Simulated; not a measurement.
Computed with DFT PBE, scalar-relativistic, plane waves, PAW. All cells share a 420 eV cutoff and Γ-centred k meshes spaced at most 0.3 Å⁻¹ (0.19 for metals, 2π included).

All energies are static (0 K, no zero-point motion). Larger cells and other orderings weren't all tried, so the list isn't exhaustive. The k mesh leaves about 4 meV/atom of noise in metals. No run is spin-polarised.

6 distinct structures were compared, and only named types are asked about.

(1) Which is lower for Y3Rh, the Cu3Au (L1_2) or the A15 structure, and by how much?

(2) Which is lower for Y3Rh, the A15 or the Na3As structure, and by how much?

(3) Which is lower for Y3Rh, the Ni3Sn (D0_19) or the Na3As structure, and by how much?

Answers

(1) The Cu3Au (L1_2) structure, by 61 meV/atom. It takes 25.3 Å³/atom against 25.2.

(2) The Na3As structure, by 253 meV/atom. It takes 26.7 Å³/atom against 25.2.

(3) The Na3As structure, by 108 meV/atom. It takes 26.7 Å³/atom against 25.5.

Run times: 8 of the runs behind this (PBE cell relaxation) needed 10 s to 14 min of wall time each (median 31 s), on one thread of various AMD EPYC and Intel Xeon processors (where recorded). Some hosts were shared, so the times are rough. The program was a development build.
